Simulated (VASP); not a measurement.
Runs of VASP 6.6.1 on AlP. Symmetry: F-43m, No. 216, cubic system. The conventional cell has a = 5.451 Å, b = 5.451 Å, c = 5.451 Å, α = 90.00°, β = 90.00°, γ = 90.00°. P (site symmetry -43m) has 4 Al at 2.36 Å as nearest neighbours. Around Al (site symmetry -43m) lie 4 P at 2.36 Å. 

```csv
task,level,potentials or basis,spin,cell,k mesh,cutoff (eV),smearing,grid for exact exchange (PRECFOCK),screening parameter,cutoff of the response function,frequency points,other keys,mesh quality,gap on the mesh (eV),pressure (GPa)
band structure,vdW-DF,"VASP PAW PBE potentials, release 64 (P, Al)",off,cell strained at random at fixed volume,8 × 8 × 8,520,fermi-dirac 0.05 eV,-,-,-,-,-,not flagged,1.73,-
density of states,HSE06+D4,"VASP PAW PBE potentials, release 64 (P, Al)",off,as given,4 × 4 × 4,520,tetrahedron,Fast,0.2 1/A,-,-,-,coarse,(a),-1.0
single point,LDA,"VASP PAW LDA potentials, release 64 (P, Al)",off,as given,8 × 8 × 8,500,gaussian 0.02 eV,-,-,-,-,-,not flagged,1.43,-0.8
relaxation of the atoms,PBE+D3,"VASP PAW PBE potentials, release 64 (P, Al)",off,"atoms relaxed from: atoms moved at random, drawn with an rms of 0.1 Å",8 × 8 × 8,500,gaussian 0.1 eV,-,-,-,-,-,not flagged,1.57,1.2
relaxation of the atoms,PBE+D3(BJ),"VASP PAW PBE potentials, release 64 (P, Al)","collinear, ferromagnetic start","atoms relaxed from: atoms moved at random, drawn with an rms of 0.02 Å",8 × 8 × 8,520,tetrahedron,-,-,-,-,AMIX = 0.2; BMIX = 0.0001; AMIX_MAG = 0.8; BMIX_MAG = 0.0001; …,not flagged,1.57,0.0
```

Question: Fill in the values left out.

Answer: (a) 2.29.

Caveats: some runs use coarse meshes; the PAW data sets were made with another functional, which shifts forces and pressure a little (some runs).

A k mesh can miss the band edges.

Cost: 5 timed runs behind this (inputs of 2 atoms) took 8.9 s to 3.9 min of wall time each (median 2.6 min), on one MPI rank of Intel Xeon Platinum 8488C (Sapphire Rapids). Among them: LDA single point, 8.9 s; PBE+D3 relaxation, 2.6 min; vdW-DF band structure, 2.7 min; PBE+D3(BJ) relaxation, 3.9 min. Launch command: `mpirun -np 1 vasp_std > vasp.out`. This isn't a like-for-like benchmark. The hosts were shared with other jobs, which can slow a run.
